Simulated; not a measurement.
The system is BN.

```
N B
1.0
     2.49824    0.00000    0.00000
    -1.24912    2.16354    0.00000
     0.00000    0.00000    6.63570
N B
2 2
Direct
  0.66667 0.33333 0.25000
  0.33333 0.66667 0.75000
  0.66667 0.33333 0.75000
  0.33333 0.66667 0.25000
```

Base run:

* Program: an electronic-structure code
* Functional: PBEsol
* Potentials or basis: all-electron LAPW, scalar-relativistic
* Cutoff: 480 eV (chosen from the basis error)
* Basis error allowed: 0.002 eV/atom
* k mesh: 12 × 12 × 4
* Occupations: fermi-dirac, width 0.05 eV
* Spin: no spin polarisation

Its results: band gap on the k mesh 4.18 eV, indirect (least direct gap 4.60 eV); pressure 2.1 GPa.

After a change of settings the same cell gave: band gap on the k mesh 4.09 eV, indirect (least direct gap 4.52 eV); pressure -2.8 GPa. Which change was it?
A. functional from PBEsol to PBE
B. functional from PBEsol to LDA
C. functional from PBEsol to r2SCAN

B.

LDA binds more tightly than PBEsol, so the same cell stands under less pressure.

Caveats: this functional lacks dispersion, which binds the layers, so the pressure and a relaxed spacing across them are unreliable (some runs).

Wall time of the runs with 4 atoms in the input: PBEsol band structure, 13 s; LDA band structure, 13 s; PBE band structure, 13 s; r2SCAN band structure, 14 s. They ran on 2 threads of Arm Neoverse V1. This isn't a like-for-like benchmark. The hosts were shared, and the program was a development build.
